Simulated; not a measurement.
CoH: the effect of screening

The system is CoH.

```
CELL_PARAMETERS angstrom
0.00000 1.84296 1.84296
1.84296 0.00000 1.84296
1.84296 1.84296 0.00000
ATOMIC_POSITIONS crystal
Co 0.00000 0.00000 0.00000
H 0.50000 0.50000 0.50000
```

The cell comes from a database or a generator and needn't be the stable form of this composition.

Alike in all runs:

```yaml
Program: an electronic-structure code
Task: single point
Functional: HSE06 form with a typed share of exact exchange
Potentials_or_basis: built-in PAW
Cutoff: "420 eV (not typed: the program's choice for these potentials)"
k_mesh: 6 × 6 × 6
Occupations: fermi-dirac, width 0.05 eV
Spin: collinear spin, ferromagnetic start
Starting_moments: "[2.0, 0.0] μB"
Screening_1/Å: 0.6
Share_of_exact_exchange: 0.25
```

| screening | pressure (GPa) |
| --- | --- |
| 0.1 | 14.8 |
| 0.15 | 14.9 |
| 0.2 | 15.0 |
| 0.3 | 15.3 |
| 0.4 | 10.6 |
| 0.6 | ? |

Task: What does the run with screening 0.6 give?

Result: Pressure 7.5 GPa.

Worked out: The pressure follows no smooth curve through the other rows.

Caveats: all runs use coarse meshes; the magnetic or orbital state may not be the lowest; the PAW data sets come from PBE, with cores solved anew for the run's functional, which leaves a small shift of forces and pressure; the thresholds are loose for stress.

Time and hardware: 6 timed runs behind this (inputs of 2 atoms) needed 14 to 26 s of wall time each (median 16 s), on 2 threads of Intel Xeon 6975P-C (Granite Rapids). Launch command: `dft run input.yaml --threads 2 --pin off --max-ram 5632MiB --backend cpu --events-out ev --progress --plain --runs-dir out`. The hosts were shared with other jobs. The program was a development build.
